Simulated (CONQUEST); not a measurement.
# Ca3SnO under changes of volume

One of the cells (22.592 Å³/atom); the others are scaled copies at fixed shape and fractional positions:

```xyz
5
Lattice="4.8340 0.0000 0.0000 0.0000 4.8340 0.0000 0.0000 0.0000 4.8340" Properties=species:S:1:pos:R:3 pbc="T T T"
Sn    0.0000    0.0000    0.0000
Ca    0.0000    2.4170    2.4170
Ca    2.4170    0.0000    2.4170
Ca    2.4170    2.4170    0.0000
O     2.4170    2.4170    2.4170
```

```yaml
Program: CONQUEST 1.3
Functional: PBEsol
Potentials_or_basis: PseudoDojo NC PBEsol, DZP, grid of 60 × 60 × 60 points
k_mesh: 6 × 6 × 6
Occupations: fermi-dirac, width 0.05 eV
Spin: no spin polarisation
```

```tsv
volume (Å³/atom)	energy over the lowest point (meV/atom)	pressure (GPa)
21.236	3.07	1.9
21.688	0.00	0.2
22.140	?	?
22.592	4.84	-1.8
23.044	11.51	-2.8
23.495	20.25	-3.6
23.947	32.22	-4.7
```

**Question.** What does the run at 22.140 Å³/atom give?

**Answer.** Energy over the lowest point 1.37 meV/atom; pressure -0.9 GPa.

Worked out: A Birch-Murnaghan fit of order 3 (a polynomial in V^(-2/3)) to the other rows has its minimum at 21.82 Å³/atom with B0 = V·E''(V) = 58 GPa and B' = 4.2. It gives 0.85 meV/atom at 22.140 Å³/atom, against the run's 1.37, and -dE/dV = -0.8 GPa, against -0.9.

Energies are extrapolated to zero smearing.

Caveats: the basis of atomic orbitals isn't converged, which shifts pressures, moduli and gaps.

Run times: 7 timed runs behind this (PBEsol equation of state) took 2.7 to 3.4 min of wall time each (median 2.9 min), on one thread of Intel Xeon 6975P-C (Granite Rapids). Launch command: `OMP_NUM_THREADS=1 Conquest`. The hosts were shared with other jobs.
